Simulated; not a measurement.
**What DFT gives for BiSCl**

```
Bi Cl S
1.0
     7.73535    0.00000    0.00000
     0.00000    9.91531    0.00000
     0.00000    0.00000    4.01836
Bi Cl S
4 4 4
Direct
  0.14000 0.13800 0.25000
  0.86000 0.86200 0.75000
  0.64000 0.36200 0.25000
  0.36000 0.63800 0.75000
  0.50000 0.79000 0.25000
  0.50000 0.21000 0.75000
  0.00000 0.71000 0.25000
  0.00000 0.29000 0.75000
  0.77000 0.04000 0.25000
  0.23000 0.96000 0.75000
  0.27000 0.46000 0.25000
  0.73000 0.54000 0.75000
```

Method: PBEsol, no spin polarisation; PAW, plane waves to 420 eV, 4×3×6 Γ-centred mesh, fermi-dirac occupations (width 0.0105 eV), atoms fixed.

Problem. What is the formation energy?

Solution. -0.53 eV an atom against the elements' usual phases (free molecules for gases, crystals otherwise, with no correction for O₂ or N₂), so it is bound against them; other compounds may still compete. Relaxing would lower it.

Problem. What do density and ELF say about some of the short contacts?

Solution. Bi–Cl at 2.74 Å: least valence density 0.32 e/Å³ and ELF 0.26 there. Bi–S at 2.76 Å: least valence density 0.35 e/Å³ and ELF 0.42 there. S–Cl at 3.24 Å: least valence density 0.10 e/Å³ and ELF 0.07 there, a closed-shell (ionic or weak) contact. Both are smooth PAW fields, read partly inside the augmentation spheres.

Problem. Metal or insulator? Give the gap.

Solution. The gap is 1.26 eV, indirect (the least direct gap found is 1.46 eV).

Problem. Which element gives electrons and which takes them?

Solution. Bader charges in e: Bi +1.35, S -0.74, Cl -0.61. In the mean Bi gives up most and S takes most.

Origin: a database entry at a rescaled volume. Caveats: no spin-orbit coupling, which can shift this gap by tenths of an eV; atoms or cell far from equilibrium.

Timing: the run behind this (12 atoms in its input) took 2.1 min (wall time) on one thread (processor not recorded). The program was a development build.
